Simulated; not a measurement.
**TiO: density of states with PBE+D4**

TiO:

```
CELL_PARAMETERS angstrom
4.98909 0.00000 0.00000
-2.49454 4.32068 0.00000
0.00000 0.00000 2.87331
ATOMIC_POSITIONS crystal
Ti 0.00000 0.00000 0.00000
Ti 0.33333 0.66667 0.50000
Ti 0.66667 0.33333 0.50000
O 0.00000 0.39444 0.00000
O 0.39444 0.00000 0.00000
O 0.60556 0.60556 0.00000
```

The cell comes from a database or a generator and needn't be the stable form of this composition.

```
Program             : unnamed code
Task                : density of states
Functional          : PBE
Dispersion          : D4
Potentials or basis : built-in PAW
Cutoff              : 420 eV (not typed: the program's choice for these potentials)
k mesh              : 6 × 6 × 9
Occupations         : gaussian, width 0.05 eV
Spin                : no spin polarisation
```

```json
{
 "Pressure": "-1.7 GPa",
 "Largest force": "0.041 eV/Å",
 "Band gap on the k mesh": "none (metal or under the smearing width)",
 "Density of states at the Fermi level": "0.61 states/eV per cell"
}
```

Forces in eV/Å, atoms in the order of the input:
```
Ti   0.000  0.000  0.000
Ti   0.000  0.000  0.000
Ti   0.000  0.000  0.000
O    0.020 -0.035  0.000
O   -0.041  0.000  0.000
O    0.020  0.035  0.000
```

Stress tensor (GPa, compression positive):
```
-1.22  0.00  0.00
 0.00 -1.22  0.00
 0.00  0.00 -2.77
```

Levels at points of the mesh, in eV from the Fermi level:
```tsv
k point	band 24	band 25	band 26	band 27	band 28	band 29	band 30	band 31
(0.00, 0.00, 0.00)	-5.53	-3.42	-0.83	-0.82	-0.82	0.33	0.33	0.77
(0.00, -0.50, 0.00)	-5.24	-2.51	-2.05	-1.76	0.36	0.92	1.10	1.34
```

States per cell in windows of 1 eV (zero at the Fermi level; states under -8 eV left out):
```
from (eV)  total
     -8.0   5.13
     -7.0   4.81
     -6.0   3.11
     -5.0   0.00
     -4.0   0.10
     -3.0   0.92
     -2.0   4.17
     -1.0   0.85
      0.0   5.50
      1.0  10.08
      2.0   7.40
      3.0   1.66
      4.0   1.35
      5.0   0.65
      6.0   0.92
      7.0   1.50
```

It took 9.2 s on 2 threads of Arm Neoverse V2, with other jobs on the host, peak memory 0.43 GiB.

Caveat: the pressure holds a Pulay correction of +0.6 GPa for the finite cutoff; semilocal functionals often make such compounds metallic where correlation or magnetic order opens a gap, which also shifts bond lengths; pairwise dispersion overbinds metals, which lowers pressure and volume.
